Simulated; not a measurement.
CsOH (Cmc2_1) from a database of computed structures, relaxed with r2SCAN, was run in a plane-wave code under altered settings. All numbers are computed, without spin polarisation but where a row says otherwise.

```
Cs H O
1.0
     2.16648   -5.71342    0.00000
     2.16648    5.71342    0.00000
     0.00000    0.00000    4.49306
Cs H O
2 2 2
Direct
  0.86159 0.13841 0.73403
  0.13841 0.86159 0.23403
  0.53481 0.46519 0.61037
  0.46519 0.53481 0.11037
  0.59402 0.40598 0.76532
  0.40598 0.59402 0.26532
```

The base run's other keys:
```yaml
kpoints:
  mp_grid: { grid: [4, 4, 4] }
hamiltonian:
  xc: hse06
scf:
  occupations: { method: fixed }
  n_extra_bands: 5
```

It takes 14 iterations with 2191 plane waves at 420 eV and 21 k points, and leaves a mean stress of +0.37 GPa. The gap over this mesh is 5.430 eV. It ran on 4 threads of Intel(R) Xeon(R) Processor @ 2.50GHz (Skylake/Cascade Lake), with other jobs on the host.

Outcomes, with energy and stress as changes against the base:
```tsv
setting	outcome	ΔF (meV/atom)	Δ mean stress (GPa)	gap on the mesh (eV)	iterations	wall time
PBE hybrid, exx coeff 0.15, omega 0.2078 1/Å	converged	–	+0.5	4.799	13	93 s
scf.mixing.ndim: 2	converged	0.0	0.0	5.430	17	91 s
```
A dash marks a value that wasn't obtained or can't be compared. Stress is positive in compression. The base took 93 s.

- PBE hybrid, exx coeff 0.15, omega 0.2078 1/Å. That is 15 % exact exchange, screened with ω = 0.2078 1/Å, against HSE06's 25 % screened at 0.208 1/Å. The mean stress moves by +0.5 GPa and the gap on the mesh by -0.631 eV (to 4.799). Totals of different functionals aren't comparable.

Within 1 meV an atom, 0.1 GPa and 0.005 eV of the base stay: scf.mixing.ndim: 2.

Spin-orbit coupling is left out.

The stress of a hybrid is loosely converged in these runs.

The meshes of the hybrids are coarse, so their gaps aren't converged to the digits shown.
